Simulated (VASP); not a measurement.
The system is ZnNi3C.

```
CELL_PARAMETERS angstrom
3.76625 0.00000 0.00000
0.00000 3.76625 0.00000
0.00000 0.00000 3.76625
ATOMIC_POSITIONS crystal
Zn 0.00000 0.00000 0.00000
Ni 0.50000 0.00000 0.50000
Ni 0.50000 0.50000 0.00000
Ni 0.00000 0.50000 0.50000
C 0.50000 0.50000 0.50000
```

The cell comes from a database or a generator and needn't be the stable form of this composition.

| Property | Result |
| --- | --- |
| Program | VASP 6.6.1 |
| Task | single point |
| Functional | PBE |
| Potentials or basis | VASP PAW PBE potentials, release 64 (Zn, Ni, C) |
| Cutoff | 520 eV |
| k mesh | 7 × 7 × 7 |
| Occupations | fermi-dirac, width 0.05 eV |
| Spin | collinear spin, ferromagnetic start |
| Starting moments | [0.0, 1.0, 1.0, 1.0, 0.0] μB |

On this cell: pressure 1.2 GPa; largest force zero by symmetry; net moment 0.00 μB per cell; band gap on the k mesh none (metal or under the smearing width).

The same run follows on a disturbed copy (atoms moved at random, drawn with an rms of 0.05 Å):

```xyz
5
Lattice="3.7663 0.0000 0.0000 0.0000 3.7663 0.0000 0.0000 0.0000 3.7663" Properties=species:S:1:pos:R:3 pbc="T T T"
Zn   -0.0115    0.0264    0.0138
Ni    1.9240    0.0453    1.9366
Ni    1.9497    1.8826   -0.0225
Ni    0.0282    1.8625    1.9732
C     1.8858    1.9233    1.8607
```

Q: What does the disturbed cell give?

A: The energy (extrapolated to zero smearing) moves by +9.8 meV/atom; pressure 1.5 GPa; largest force 0.583 eV/Å; net moment 0.00 μB per cell; band gap on the k mesh none (metal or under the smearing width).

Forces on the atoms (eV/Å):
```
Zn   0.253 -0.137  0.195
Ni  -0.094 -0.371 -0.220
Ni  -0.236  0.146  0.513
Ni  -0.189  0.239 -0.401
C    0.267  0.123 -0.088
```

Stress tensor (GPa, compression positive):
```
 1.52  0.00 -0.24
 0.00  1.41  0.05
-0.24  0.05  1.70
```

Timing: of two timed runs behind this (PBE single point; inputs of 5 atoms), the shorter took 49 s of wall time and the longer 6.1 min, on one MPI rank of Intel Xeon Platinum 8559C (Emerald Rapids). Launch command: `mpirun -np 1 vasp_std > vasp.out`. The hosts were shared with other jobs.
